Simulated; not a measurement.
SiO2:

```
Si O
1.0
     4.91656    0.00000    0.00000
    -2.45828    4.25786    0.00000
     0.00000    0.00000    5.43163
Si O
3 6
Direct
  0.46880 0.00000 0.66667
  0.53120 0.53120 0.00000
  0.00000 0.46880 0.33333
  0.73144 0.14454 0.45218
  0.85546 0.58690 0.11885
  0.41310 0.26856 0.78551
  0.26856 0.41310 0.21449
  0.58690 0.85546 0.88115
  0.14454 0.73144 0.54782
```

The cell comes from a database or a generator and needn't be the stable form of this composition.

Below is the output of the program for this cell. Logs are shortened: lines on timing, memory, paths and dates and some standing lists are left out, and cuts for length are marked.

```text
Warning: RAYON_NUM_THREADS=4 ignored (pool sized by the plan → 4); use --threads N
Engine: dft, aarch64-unknown-linux-gnu
Pseudopotentials: kind: paw
Pseudopotential: Si, paw, valence charge 4, recommended cutoff 500 eV (meta_gga), Si.paw
Pseudopotential: O, paw, valence charge 6, recommended cutoff 500 eV (meta_gga), O.paw
Functional definition: r2SCAN
  parameter k0 = 0.174
  parameter k1 = 0.065
  parameter a1 = 4.9479
  exchange = r2scan_x(k0 = k0, k1 = k1, a1 = a1)
  correlation = r2scan_c
Crystal: 9 atoms, lattice volume = 113.706 Å³
Basis set: ecut = 500 eV, 2869 PW (Γ), exchange–correlation on 144×144×160 points (64 copies of the dense FFT grid, shifted against one another)
Bands: 33, of which v1, the nominal top of the filled ones, is band 24 counted from 1 (23 counted from 0)
Symmetry: 6 space group operations
Space group: P3221 (ITA 154), of the structure as read, at distance tolerance 4.8e-5 Å
k-points: 27 of 180 (time reversal used)
Non-local potential: Si, projectors of the file, l = 0: 2, l = 1: 2, l = 2: 2
Non-local potential: O, projectors of the file, l = 0: 2, l = 1: 2, l = 2: 1
PAW form: soft (Blöchl's): semilocal exchange-correlation on the pseudo side does not see the compensation charge
[... 67 lines left out ...]
  E_vtau       = 49.899649  (kinetic-family band-sum trace: ∫τ·v_τ [+ j·A + Jᵃ·Aᵃ] dr)
  E_ewald      = -1889.793781
  E_core_change = -0.420944  (= ΣΔE_core)
  E_smearing   = -0.000000  (= −TS)
  E_closure    = -0.000000  (closes the sum)
  Σ components = -5340.290121   (vs F -5340.290121, Δ=0.00e0)
--- Forces (eV/Å), atoms counted from 1 ---
  atom   1  Si     0.00262799     0.00000000    -0.00000000
  atom   2  Si    -0.00131400    -0.00227591     0.00000000
  atom   3  Si    -0.00131400     0.00227591    -0.00000000
  atom   4  O     -0.00172704    -0.00088597    -0.00472183
  atom   5  O      0.00163079    -0.00105267    -0.00472183
  atom   6  O      0.00009625     0.00193864    -0.00472183
  atom   7  O      0.00163079     0.00105267     0.00472183
  atom   8  O     -0.00172704     0.00088597     0.00472183
  atom   9  O      0.00009625    -0.00193864     0.00472183
  max |Σ_I F_I| component: 3.95e-17 eV/Å
--- Stress (GPa, compression-positive) ---
       -0.006049       0.000000       0.000000
        0.000000      -0.006049      -0.000000
       -0.000000      -0.000000       0.027190
  P = ⅓ Tr σ = 0.0050 GPa (0.050 kbar)
--- Band table (eV; the first three rows and the last of 27) ---
  k-point 0: bands = ["-18.3379", "-16.8353", "-16.8353", "-16.2128", "-16.1881", "-16.1881", "-6.2608", "-6.2608", "-3.4371", "-3.4093", "-3.2338", "-3.2338", "-0.9370", "-0.9370", "-0.7109", "-0.4404", "0.5382", "0.5382", "0.5645", "1.0082", "1.0082", "1.3238", "1.7214", "1.7214", "8.6225", "12.1137", "12.1137", "12.6257", "12.6257", "13.9552", "14.5962", "15.2300", "15.6327"]
  k-point 1: bands = ["-18.2600", "-17.2686", "-16.4699", "-16.2124", "-16.1998", "-16.1752", "-6.9225", "-5.4390", "-3.5959", "-3.4799", "-3.4461", "-2.9244", "-1.0212", "-0.7471", "-0.6543", "-0.3107", "0.3540", "0.4577", "0.5371", "0.6311", "0.9912", "1.4253", "1.7588", "1.9065", "9.0229", "12.0365", "12.0632", "12.1461", "13.0107", "13.9242", "14.1811", "15.2501", "15.3266"]
  k-point 2: bands = ["-18.0352", "-17.6897", "-16.2573", "-16.2109", "-16.2073", "-16.1664", "-7.2926", "-4.6221", "-3.9765", "-3.6011", "-3.5734", "-2.6808", "-0.8644", "-0.6456", "-0.6005", "-0.1019", "0.1083", "0.1698", "0.3079", "0.5117", "0.8324", "1.6732", "1.8989", "1.9142", "10.0252", "11.2130", "11.8252", "12.3366", "13.0783", "13.4523", "14.4001", "14.7923", "14.8296"]
  k-point 26: bands = ["-17.7532", "-17.2425", "-17.0314", "-16.2948", "-16.2538", "-16.2268", "-5.9565", "-5.4669", "-4.5765", "-3.2514", "-3.0036", "-2.9820", "-1.2596", "-0.8236", "-0.7945", "0.0264", "0.0608", "0.0786", "0.9453", "0.9511", "1.1181", "1.3487", "1.3946", "1.5891", "11.9106", "12.2892", "12.5963", "12.9900", "12.9914", "13.0007", "13.9083", "14.0362", "14.5577"]
--- Relaxed structure (3 steps of the walk, 3 accepted, 1 SCFs on fresh bases) ---
  F+E_penalty+E_count = -5340.29012076 eV   max|allowed force component| = 4.722e-3 eV/Å   (the final SCF, on the basis selected at the relaxed cell)
  cell:  # Å, volume = 113.7438 Å³
    - [4.923674412097821, 2.6060303072254236e-34, -4.033451940402463e-19]
    - [-2.4618372060489104, 4.264027120840123, 2.0167259702012314e-19]
    - [-4.456003623416577e-19, 5.758085462930384e-34, 5.417742680221888]
  atoms:
    - { symbol: Si, position: [0.46926145540470865, -1.4146401713931926e-21, 0.6666666666666666] }
    - { symbol: Si, position: [0.5307385445952912, 0.5307385445952912, -6.645657971024444e-21] }
    - { symbol: Si, position: [3.016719662635052e-20, 0.46926145540470865, 0.3333333333333333] }
    - { symbol: O, position: [0.7316374016836054, 0.14483511755910095, 0.45177286220356916] }
    - { symbol: O, position: [0.855164882440899, 0.5868022841245043, 0.11843952887023584] }
    - { symbol: O, position: [0.4131977158754956, 0.26836259831639464, 0.7851061955369025] }
    - { symbol: O, position: [0.2683625983163946, 0.4131977158754955, 0.21489380446309742] }
    - { symbol: O, position: [0.5868022841245044, 0.855164882440899, 0.881560471129764] }
    - { symbol: O, position: [0.14483511755910095, 0.7316374016836054, 0.5482271377964307] }
```

Question: What input gives this log?

Answer: Relaxation of cell and atoms with r2SCAN, no spin polarisation. The files as run (others can give the same):

input.yaml
```yaml
crystal:
  lattice:
    - [4.9165578074, 0.0, 0.0]
    - [-2.4582789037, 4.2578639604, 0.0]
    - [0.0, 0.0, 5.4316252501]
  atoms:
    - { symbol: Si, position: [0.46879823, 0.0, 0.6666666667] }
    - { symbol: Si, position: [0.53120177, 0.53120177, 0.0] }
    - { symbol: Si, position: [0.0, 0.46879823, 0.3333333333] }
    - { symbol: O, position: [0.73143979, 0.14453836, 0.4521804] }
    - { symbol: O, position: [0.85546164, 0.58690143, 0.1188470667] }
    - { symbol: O, position: [0.41309857, 0.26856021, 0.7855137333] }
    - { symbol: O, position: [0.26856021, 0.41309857, 0.2144862667] }
    - { symbol: O, position: [0.58690143, 0.85546164, 0.8811529333] }
    - { symbol: O, position: [0.14453836, 0.73143979, 0.5478196] }
hamiltonian:
  xc: r2scan
  pseudopotentials: { kind: paw }
kpoints:
  mp_grid: { grid: [6, 6, 5] }
scf:
  occupations: { method: fermi_dirac, width: 0.05 }
output:
  forces: true
  stress: true
  eigenvalues: true
relax:
  f_tol: 0.01
  max_steps: 40
  cell: { stress_tol: 0.05 }
```

Potentials or basis: built-in PAW.
Launch:
```bash
$ dft run input.yaml --threads 4 --pin off --max-ram 11264MiB --backend cpu --events-out ev --progress --plain --runs-dir out
```

Caveat: odd divisions of the mesh miss points on the zone boundary, where band edges often lie, so the gap on the mesh can be too wide; the plane-wave basis is chosen anew once the cell has moved, so the energies of steps on either side of that aren't comparable; the PAW data sets come from PBE, with cores solved anew for the run's functional, which leaves a small shift of forces and pressure.

The r2SCAN cell relaxation behind this (9 atoms in its input) took 26 s on 4 threads of Arm Neoverse V1, with a peak memory of 0.6 GiB. The host was shared, so the time is rough. The program was a development build.
